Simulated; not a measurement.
**Searching the electronic states of ThCo**

How much does the result for ThCo depend on the starting moments? The same cell is run from several starts. System: ThCo, the deposited crystal structure (space group Cmcm); the cell holds 4 atoms. Source: COD entry 2310287.

Computed with an electronic-structure code (DFT PBE, PAW, plane waves, scalar-relativistic, unless a step's input says otherwise).

### Step 1. The structure to begin with

Symmetry: Cmcm, No. 63, orthorhombic system. The conventional cell has a = 3.740 Å, b = 10.880 Å, c = 4.160 Å, α = 90.00°, β = 90.00°, γ = 90.00°. Th (site symmetry m2m) has 7 Co at 2.85 to 3.05 Å as nearest neighbours. Around Co (site symmetry m2m) lie 2 Co at 2.77 Å and 7 Th at 2.85 to 3.05 Å.

Coordinates:

```cif
data_structure
_symmetry_space_group_name_H-M 'Cmcm'
_symmetry_Int_Tables_number 63
_cell_length_a 3.7400
_cell_length_b 10.8800
_cell_length_c 4.1600
_cell_angle_alpha 90.000
_cell_angle_beta 90.000
_cell_angle_gamma 90.000
_cell_volume 169.28
loop_
_atom_site_label
_atom_site_type_symbol
_atom_site_symmetry_multiplicity
_atom_site_Wyckoff_symbol
_atom_site_fract_x
_atom_site_fract_y
_atom_site_fract_z
_atom_site_occupancy
Th1 Th 4 c 0.50000 0.63600 0.25000 1
Co1 Co 4 c 0.50000 0.91600 0.25000 1
```

Labels such as Co4 number the atoms in the order of the input file.

First come: parallel moments, plain SCF; opposed moments +-, plain SCF; no spin polarisation; spin on, no moments given (the program may seed its own), plain SCF. What is tried next depends on their ends.

“Plain SCF” means no search for lower states. Ends within 0.2 meV/atom and 0.1 μB count as one state.

Site moments are integrals over atomic spheres and don't add up to the total.

### Step 2. Parallel moments, plain SCF

Contents of input.yaml:

```yaml
crystal:
  lattice:
    - [1.87, -5.44, 0.0]
    - [1.87, 5.44, 0.0]
    - [0.0, 0.0, 4.16]
  atoms:
    - { symbol: Th, position: [0.864, 0.136, 0.25] }
    - { symbol: Th, position: [0.136, 0.864, 0.75] }
    - { symbol: Co, position: [0.584, 0.416, 0.25], spin: 3.0 }
    - { symbol: Co, position: [0.416, 0.584, 0.75], spin: 3.0 }
magnetization:
  spin_polarized: true
hamiltonian:
  xc: pbe
  pseudopotentials: { kind: paw }
basis:
  ecutwfc: 420
kpoints:
  mp_grid: { grid: [8, 8, 7] }
scf:
  occupations: { method: fermi_dirac, width: 0.1 }
  lower_state_search: "off"
output:
  forces: true
  stress: true
  write_density: true
  write_potential: true
  elf: true
  volumetric_format: npy
```

Launch:

```
$ dft run input.yaml --threads 2 --pin off --max-ram 5120MiB --backend cpu --events-out ev --progress --plain --runs-dir out
```

Log (excerpt; [...] marks lines left out):

```text
[...]
Pseudopotentials: kind: paw
Pseudopotential: Th, paw, valence charge 12, recommended cutoff 420 eV (normal), Th.paw
Pseudopotential: Co, paw, valence charge 17, recommended cutoff 420 eV (normal), Co.paw
Functional definition: PBE
[...]
Crystal: 4 atoms, lattice volume = 84.638 Å³
Basis set: ecut = 420 eV, 1649 PW (Γ), exchange–correlation on 80×80×60 points (8 copies of the dense FFT grid, shifted against one another)
Bands: 39, of which v1, the nominal top of the filled ones, is band 29 counted from 1 (28 counted from 0)
Symmetry: 8 space group operations
Space group: Cmcm (ITA 63), of the structure as read, at distance tolerance 4.4e-5 Å
Magnetic group: BNS 63.457 (UNI 555), of the structure as read, at distance tolerance 4.4e-5 Å
k-points: 84 of 448
[...]
Starting moments: Σ|m| = 6 μB on 2 of 4 sites
[...]
SCF iter   1: F=—  HF=-36722.169953 eV  |F-HF|=—  |Δ(HF+E_count)|=         —  Δρ=2.42e-1 (↑6.80e-2 ↓2.42e-1)  dr2=3.46e1  dr2_m=1.79e1  M=0.879 μB ∫|m|=1.946 μB  β_m=0.30  ethr=3.10e-3  ⟨swp⟩=6.3  Hψ=25057  notcnv=0
[...]
spin=Collinear: Kerker preconditioning applied to the charge; magnetization (m = ρ↑ − ρ↓) channel mixes plain (no charge-response kernel on spin).
[...]
spin-set hold released at iteration 6 (the charge has settled, or the pull on large starting moments outlasts its swing): the magnetisation degrees of freedom join the quasi-Newton model from the next iteration; the mixer history was flushed
[...]
SCF iter  20: F=-36720.973643 eV  HF=-36720.973643 eV  |F-HF|=3.57e-10  |Δ(HF+E_count)|=   2.40e-9  Δρ=3.80e-7 (↑3.80e-7 ↓3.73e-7)  dr2=4.02e-10  dr2_m=1.55e-12  M=-0.000 μB ∫|m|=0.000 μB  ethr=2.76e-12  ⟨swp⟩=5.1  Hψ=33907  notcnv=0
WARN: the starting moments were not kept: the SCF closed with an absolute magnetisation of 4.4e-6 μB, where they sum to 6 μB in size (2 sites). That is at most 0.1 of that sum. Measured as dr2_m measures the in/out step, that magnetisation stands 2.3e-12 eV from none, at or under the [...]
SCF converged after 20 iterations
an eigenvalue changed by more than its tolerance at an iteration that met the thresholds in force, so the SCF went on 1 time: the last check found none over its tolerance
Magnetization: -0.0000 μB (29.0000 up, 29.0000 down)
Absolute magnetization: 0.0000 μB (∫|ρ↑−ρ↓|, with the PAW one-centre terms)
Spin contamination: 0.0000 ħ² per cell (⟨S²⟩ above its minimum at these occupations)
Per-site moments (μB) at R_I (Å): [(-3.9435030666168126e-7, 1.1771353991792959), (-3.9435030654359634e-7, 1.1771353991792959), (2.449581253981025e-7, 1.1422153353269253), (2.4495812544373183e-7, 1.1422153353269253)]
Free energy (F): -36720.973643 eV
[...]
E sigma→0 (E₀):  -36720.916155 eV
Entropy (-TS):   -0.114977 eV (-28.744 meV/atom)
Fermi energy:    16.591070 eV
[...]
--- Forces (eV/Å), atoms counted from 1 ---
  atom   1  Th     0.00000000    -0.26183349     0.00000000
  atom   2  Th     0.00000000     0.26183349     0.00000000
  atom   3  Co     0.00000000    -0.34415947     0.00000000
  atom   4  Co     0.00000000     0.34415947     0.00000000
[...]
--- Stress (GPa, compression-positive) ---
       -2.148943       0.000000       0.000000
        0.000000      -1.324664       0.000000
        0.000000       0.000000      -2.710215
  P = ⅓ Tr σ = -2.0613 GPa (-20.613 kbar)
--- Band table (eV; the first three rows and the last of 168) ---
[...]
```

Wall time 49 s (2 threads of Arm Neoverse V1, shared host); peak memory 0.66 GiB.

End: non-magnetic, no gap on the k-mesh.

The maps below are laid out on this run's own conventional cell (a, b, c = 3.740, 10.880, 4.160 Å).

Density in a lattice plane of the grid's cell (edges 10.88 and 4.16 Å, at 0.000 of the third edge), which holds Th and Co.

Ten even steps from '0' (0.08 e/Å³) to '9' (51.32 e/Å³):
```
000000000000001000000000
000000000000029200000000
000000000000001000000000
000000000000000000000000
000000000010000000000000
000000000292000000000000
000000000010000000000000
000000000000000000000000
```
Columns run along the first of these edges and rows up along the second, over one cell in 24 and 8 even steps from the bottom left corner. Atoms in the plane (fractional): Th at (0.14, 0.25), Th at (0.86, 0.75), Co at (0.42, 0.25), Co at (0.58, 0.75).

ELF in the same plane.

Ten even steps from '0' (0.02) to '9' (0.98):
```
111111123333125223376574
133222111122169713470057
111111123333125223376574
014662144212321244126641
147567332252133332111111
175007431796122111122233
147567332252133332111111
014662144212321244126641
```
Columns run along the first of these edges and rows up along the second, over one cell in 24 and 8 even steps from the bottom left corner. Atoms in the plane (fractional): Th at (0.14, 0.25), Th at (0.86, 0.75), Co at (0.42, 0.25), Co at (0.58, 0.75).

Both are smooth fields of the valence electrons: close to the nuclei they are not physical.

Maxima of ELF outside the ion cores: 0.52 beside Co, off the lines to its neighbours, 1.5 Å from Co.

### Step 3. Opposed moments +-, plain SCF

input.yaml: that of step 2 with these lines changed.

```diff
@@ -9,3 +9,3 @@
     - { symbol: Co, position: [0.584, 0.416, 0.25], spin: 3.0 }
-    - { symbol: Co, position: [0.416, 0.584, 0.75], spin: 3.0 }
+    - { symbol: Co, position: [0.416, 0.584, 0.75], spin: -3.0 }
 magnetization:
@@ -25,5 +25 @@
   stress: true
-  write_density: true
-  write_potential: true
-  elf: true
-  volumetric_format: npy
```

Launch:

```
$ dft run input.yaml --threads 2 --pin off --max-ram 5120MiB --backend cpu --events-out ev --progress --plain --runs-dir out
```

Log (excerpt; [...] marks lines left out):

```text
[... 12 lines as in an earlier run ...]
Symmetry: 4 space group operations
Space group: Amm2 (ITA 38), of the structure as read, at distance tolerance 4.4e-5 Å
Magnetic group: BNS 63.460 (UNI 558), of the structure as read, at distance tolerance 4.4e-5 Å
k-points: 84 of 448 (time reversal used)
[... 6 lines as in an earlier run ...]
Starting moments: Σ|m| = 6 μB on 2 of 4 sites
Starting magnetic order: antiferromagnet; an inversion exchanges its spin sublattices: spin-degenerate at every k-point
[... 2 lines as in an earlier run ...]
SCF iter   1: F=—  HF=-36722.218604 eV  |F-HF|=—  |Δ(HF+E_count)|=         —  Δρ=1.75e-1 (↑1.75e-1 ↓1.75e-1)  dr2=3.41e1  dr2_m=1.74e1  M=-0.000 μB ∫|m|=1.830 μB  β_m=0.30  ethr=3.10e-3  ⟨swp⟩=6.3  Hψ=25639  notcnv=0  defer=13
[...]
[... 1 line as in an earlier run ...]
[...]
[... 1 line as in an earlier run ...]
[...]
SCF iter  23: F=-36720.973643 eV  HF=-36720.973643 eV  |F-HF|=5.60e-10  |Δ(HF+E_count)|=  4.37e-11  Δρ=4.76e-7 (↑4.76e-7 ↓4.67e-7)  dr2=6.32e-10  dr2_m=2.07e-12  M=0.000 μB ∫|m|=0.000 μB  ethr=9.04e-12  ⟨swp⟩=1.2  Hψ=14205  notcnv=0
WARN: the starting moments were not kept: the SCF closed with an absolute magnetisation of 5.1e-6 μB, where they sum to 6 μB in size (2 sites). That is at most 0.1 of that sum. Measured as dr2_m measures the in/out step, that magnetisation stands 8.8e-12 eV from none, at or under the [...]
SCF converged after 23 iterations
Magnetization: 0.0000 μB (29.0000 up, 29.0000 down)
Absolute magnetization: 0.0000 μB (∫|ρ↑−ρ↓|, with the PAW one-centre terms)
Spin contamination: 0.0000 ħ² per cell (⟨S²⟩ above its minimum at these occupations)
Per-site moments (μB) at R_I (Å): [(8.312343170686985e-8, 1.1771353991792959), (-2.650206145101656e-7, 1.1771353991792959), (1.4734707328977504e-6, 1.1422153353269253), (-6.643426148098599e-7, 1.1422153353269253)]
Free energy (F): -36720.973643 eV
[...]
E sigma→0 (E₀):  -36720.916155 eV
Entropy (-TS):   -0.114977 eV (-28.744 meV/atom)
Fermi energy:    16.591070 eV
[... 26 lines left out: energy terms, forces, stress ...]
```

It took 75 s on 2 threads of Arm Neoverse V1, shared host; peak memory 0.66 GiB.

The run ends in the same state as step 2 (non-magnetic); it took 23 iterations.

### Step 4. No spin polarisation

input.yaml: that of step 3 with these lines changed.

```diff
@@ -8,6 +8,4 @@
     - { symbol: Th, position: [0.136, 0.864, 0.75] }
-    - { symbol: Co, position: [0.584, 0.416, 0.25], spin: 3.0 }
-    - { symbol: Co, position: [0.416, 0.584, 0.75], spin: -3.0 }
-magnetization:
-  spin_polarized: true
+    - { symbol: Co, position: [0.584, 0.416, 0.25] }
+    - { symbol: Co, position: [0.416, 0.584, 0.75] }
 hamiltonian:
@@ -25 +23,5 @@
   stress: true
+  write_density: true
+  write_potential: true
+  elf: true
+  volumetric_format: npy
```

Launch:

```
$ dft run input.yaml --threads 2 --pin off --max-ram 5120MiB --backend cpu --events-out ev --progress --plain --runs-dir out
```

Log (excerpt; [...] marks lines left out):

```text
[... 11 lines as in an earlier run ...]
Bands: 35, of which v1, the nominal top of the filled ones, is band 29 counted from 1 (28 counted from 0)
[... 8 lines as in an earlier run ...]
[...]
[... 2 lines as in an earlier run ...]
SCF iter   1: F=—  HF=-36720.974953 eV  |F-HF|=—  |Δ(HF+E_count)|=         —  Δρ=8.32e-3  dr2=6.27e-2  ethr=1.77e-3  ⟨swp⟩=6.0  Hψ=11795  notcnv=0
[...]
SCF iter   7: F=-36720.973643 eV  HF=-36720.973643 eV  |F-HF|=2.48e-8  |Δ(HF+E_count)|=   1.32e-7  Δρ=7.83e-6  dr2=3.99e-8  ethr=1.72e-10  ⟨swp⟩=11.2  Hψ=23827  notcnv=0
[...]
SCF converged after 7 iterations
Free energy (F): -36720.973643 eV
[...]
E sigma→0 (E₀):  -36720.916155 eV
Entropy (-TS):   -0.114977 eV (-28.744 meV/atom)
Fermi energy:    16.591037 eV
[... 31 lines left out: energy terms, forces, stress, bands ...]
```

Wall time 10 s (2 threads of Arm Neoverse V1, shared host); peak memory 0.51 GiB.

The run ends in the same state as step 2 (non-magnetic); it took 7 iterations.

### Step 5. Spin on, no moments given (the program may seed its own), plain SCF

input.yaml: that of step 4 with these lines changed.

```diff
@@ -23,5 +23,3 @@
   stress: true
-  write_density: true
-  write_potential: true
-  elf: true
-  volumetric_format: npy
+magnetization:
+  spin_polarized: true
```

Launch:

```
$ dft run input.yaml --threads 2 --pin off --max-ram 5120MiB --backend cpu --events-out ev --progress --plain --runs-dir out
```

Log (excerpt; [...] marks lines left out):

```text
band count auto-derived: 37 (N_el = 58.0; filled up to band 29; 35 by the electrons, moments and atoms)
[... 11 lines as in an earlier run ...]
Bands: 37, of which v1, the nominal top of the filled ones, is band 29 counted from 1 (28 counted from 0)
[... 8 lines as in an earlier run ...]
[...]
[... 2 lines as in an earlier run ...]
[...]
SCF iter   1: F=—  HF=-36721.432275 eV  |F-HF|=—  |Δ(HF+E_count)|=         —  Δρ=2.80e-2 (↑2.80e-2 ↓2.80e-2)  dr2=1.62e0  dr2_m=0.00e0  M=0.000 μB ∫|m|=0.000 μB  β_m=0.30  ethr=2.70e-3  ⟨swp⟩=1.0  Hψ=16276  notcnv=0
[...]
[... 1 line as in an earlier run ...]
[...]
SCF iter  17: F=-36720.973643 eV  HF=-36720.973643 eV  |F-HF|=4.22e-9  |Δ(HF+E_count)|=   1.26e-8  Δρ=1.86e-6 (↑1.86e-6 ↓1.86e-6)  dr2=7.48e-9  dr2_m=0.00e0  M=0.000 μB ∫|m|=0.000 μB  ethr=1.72e-10  ⟨swp⟩=4.0  Hψ=9043  notcnv=0
[...]
SCF converged after 17 iterations
Magnetization: 0.0000 μB (29.0000 up, 29.0000 down)
Absolute magnetization: 0.0000 μB (∫|ρ↑−ρ↓|)
Spin contamination: 0.0000 ħ² per cell (⟨S²⟩ above its minimum at these occupations)
Per-site moments (μB) at R_I (Å): [(0.0, 1.1771353991792959), (0.0, 1.1771353991792959), (0.0, 1.1422153353269253), (0.0, 1.1422153353269253)]
Free energy (F): -36720.973643 eV
[...]
E sigma→0 (E₀):  -36720.916155 eV
Entropy (-TS):   -0.114977 eV (-28.744 meV/atom)
Fermi energy:    16.591070 eV
[... 26 lines left out: energy terms, forces, stress ...]
```

Run time: 22 s. Hardware: 2 threads of Arm Neoverse V1, shared host; peak memory 0.64 GiB.

This is the state of step 2 again (non-magnetic), after 17 iterations.

### Step 6. Parallel moments scaled by 1.5, plain SCF

input.yaml: that of step 5 with these lines changed.

```diff
@@ -8,4 +8,6 @@
     - { symbol: Th, position: [0.136, 0.864, 0.75] }
-    - { symbol: Co, position: [0.584, 0.416, 0.25] }
-    - { symbol: Co, position: [0.416, 0.584, 0.75] }
+    - { symbol: Co, position: [0.584, 0.416, 0.25], spin: 4.5 }
+    - { symbol: Co, position: [0.416, 0.584, 0.75], spin: 4.5 }
+magnetization:
+  spin_polarized: true
 hamiltonian:
@@ -23,3 +25 @@
   stress: true
-magnetization:
-  spin_polarized: true
```

Launch:

```
$ dft run input.yaml --threads 2 --pin off --max-ram 5120MiB --backend cpu --events-out ev --progress --plain --runs-dir out
```

Log (excerpt; [...] marks lines left out):

```text
[... 11 lines as in an earlier run ...]
Bands: 41, of which v1, the nominal top of the filled ones, is band 29 counted from 1 (28 counted from 0)
[... 10 lines as in an earlier run ...]
Starting moments: Σ|m| = 9 μB on 2 of 4 sites
[... 2 lines as in an earlier run ...]
SCF iter   1: F=—  HF=-36718.192178 eV  |F-HF|=—  |Δ(HF+E_count)|=         —  Δρ=2.79e-1 (↑1.46e-1 ↓2.79e-1)  dr2=2.20e1  dr2_m=3.45e1  M=1.673 μB ∫|m|=2.960 μB  β_m=0.30  ethr=3.10e-3  ⟨swp⟩=5.1  Hψ=24085  notcnv=0
[...]
[... 1 line as in an earlier run ...]
[...]
spin-set hold released at iteration 9 (site moments contracting): the magnetisation degrees of freedom join the quasi-Newton model from the next iteration; the mixer history was flushed
[...]
SCF iter  23: F=-36720.973643 eV  HF=-36720.973643 eV  |F-HF|=2.84e-10  |Δ(HF+E_count)|=  1.24e-10  Δρ=4.98e-7 (↑4.98e-7 ↓2.44e-7)  dr2=3.41e-10  dr2_m=1.84e-11  M=-0.000 μB ∫|m|=0.000 μB  ethr=3.38e-12  ⟨swp⟩=1.0  Hψ=14743  notcnv=0
WARN: the starting moments were not kept: the SCF closed with an absolute magnetisation of 2.5e-5 μB, where they sum to 9 μB in size (2 sites). That is at most 0.1 of that sum. Measured as dr2_m measures the in/out step, that magnetisation stands 2.2e-10 eV from none, at or under the [...]
SCF converged after 23 iterations
Magnetization: -0.0000 μB (29.0000 up, 29.0000 down)
Absolute magnetization: 0.0000 μB (∫|ρ↑−ρ↓|, with the PAW one-centre terms)
Spin contamination: 0.0000 ħ² per cell (⟨S²⟩ above its minimum at these occupations)
Per-site moments (μB) at R_I (Å): [(2.006715605092546e-6, 1.1771353991792959), (2.0067156051055593e-6, 1.1771353991792959), (-6.398081668710249e-6, 1.1422153353269253), (-6.398081669095311e-6, 1.1422153353269253)]
Free energy (F): -36720.973643 eV
[...]
E sigma→0 (E₀):  -36720.916155 eV
Entropy (-TS):   -0.114977 eV (-28.744 meV/atom)
Fermi energy:    16.591070 eV
[... 26 lines left out: energy terms, forces, stress ...]
```

Wall time 43 s (2 threads of Arm Neoverse V1, shared host); peak memory 0.67 GiB.

Nothing new: the 23 iterations lead to the state found in step 2 (non-magnetic).

### Step 7. The runs side by side

```tsv
step	iterations	state	moments of Co3 Co4 (μB)	total (μB)	gap (eV)	pressure (GPa)	above lowest (meV/atom)
2	20	1	0.00 0.00	0.00	none	-2.1	0.0
3	23	1	0.00 0.00	0.00	none	-2.1	0.0
4	7	1	0.00 0.00	0.00	none	-2.1	0.0
5	17	1	0.00 0.00	0.00	none	-2.1	0.0
6	23	1	0.00 0.00	0.00	none	-2.1	0.0
```

States are numbered from the lowest. Starts by step: 2 parallel moments, plain SCF; 3 opposed moments +-, plain SCF; 4 no spin polarisation; 5 spin on, no moments given (the program may seed its own), plain SCF; 6 parallel moments scaled by 1.5, plain SCF.

The 5 runs of this session took 3.3 min in all, from 10 s to 75 s each.

Decimal logarithm of the largest residual (eV) by iteration, counted through all cycles of a run:

```tsv
iteration	step 2	step 3	step 4	step 5	step 6
1	1.5	1.5	-1.2	0.2	1.5
2	1.4	1.4	-2.2	0.5	1.0
3	1.0	1.0	-2.9	1.2	1.1
4	1.3	1.2	-4.2	0.6	1.9
5	0.9	0.9	-5.0	0.7	0.8
7	0.6	0.6	-7.4	-0.7	0.3
9	0.1	-0.1	-	-1.0	0.1
11	-0.5	-1.8	-	-2.3	1.1
13	-1.6	-3.0	-	-3.2	-0.9
15	-5.5	-5.0	-	-5.4	-1.8
17	-6.6	-5.3	-	-8.1	-3.1
19	-7.4	-5.3	-	-	-4.5
21	-	-8.2	-	-	-8.5
23	-	-9.2	-	-	-9.5
```

### Step 8. Results

```
         quantity                    value
  distinct states  1 from 5 converged runs
     lowest state             non-magnetic
     total moment         0.00 μB per cell
gap on the k-mesh                     none
         pressure                 -2.1 GPa
    largest force               0.344 eV/Å
```

5 runs converged, all to one state. Spin polarisation gains nothing here: every starting moment dies out. The search isn't exhaustive: larger magnetic cells and non-collinear orders weren't tried.
